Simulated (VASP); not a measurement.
The system is Ni3Se2.

```
Se Ni
1.0
     3.01509    1.74076    2.42004
    -3.01509    1.74076    2.42004
     0.00000   -3.48153    2.42004
Se Ni
2 3
Direct
  0.75000 0.75000 0.75000
  0.25000 0.25000 0.25000
  0.25000 0.75000 0.50000
  0.75000 0.50000 0.25000
  0.50000 0.25000 0.75000
```

```yaml
Program: VASP 6.6.1
Task: single point
Functional: PBE
Potentials_or_basis: VASP PAW PBE potentials, release 64 (Se, Ni)
Cutoff: 900 eV
k_mesh: 9 × 9 × 9
Occupations: gaussian, width 0.02 eV
Spin: collinear spin, ferromagnetic start
Starting_moments: "[0.0, 0.0, 1.0, 1.0, 1.0] μB"
```

On this cell: pressure 2.1 GPa; largest force 0.521 eV/Å; net moment 0.00 μB per cell; band gap on the k mesh none (metal or under the smearing width).

The same run follows on a disturbed copy (grid = ENCUT=900 k=9x9x9 ISMEAR=0 SIGMA=0.02 PREC=Accurate EDIFF=1e-08 LREAL=False ADDGRID=False LASPH=True; atoms moved at random, drawn with an rms of 0.1 Å):

```
Se Ni
1.0
     3.01509    1.74076    2.42004
    -3.01509    1.74076    2.42004
     0.00000   -3.48153    2.42004
Se Ni
2 3
Direct
  0.74307 0.75042 0.76195
  0.24292 0.23698 0.24092
  0.24507 0.77419 0.49542
  0.73872 0.52130 0.25119
  0.50111 0.26322 0.73724
```

Problem. What changes?

Solution. The energy (extrapolated to zero smearing) moves by +21.0 meV/atom; pressure 1.9 GPa; largest force 1.068 eV/Å; net moment 0.00 μB per cell; band gap on the k mesh none (metal or under the smearing width).

Forces in eV/Å, atoms in the order of the input:
```
Se  -0.258  0.713  0.565
Se  -0.863  0.597  0.199
Ni   0.584 -0.646 -0.547
Ni   0.504 -0.149 -0.112
Ni   0.033 -0.514 -0.105
```

Stress tensor (GPa, compression positive):
```
 0.05 -2.33 -0.54
-2.33  3.74  0.31
-0.54  0.31  1.99
```

Caveats: the cell's inner coordinates are idealised or old, which leaves forces on the atoms.

Time and hardware: of two timed runs behind this (PBE single point; inputs of 5 atoms), the shorter needed 15 min of wall time and the longer 67 min, on one MPI rank of Intel Xeon Platinum 8259CL (Skylake/Cascade Lake). Launch command: `mpirun -np 1 vasp_std > vasp.out`. The hosts were shared with other jobs, which can slow a run.
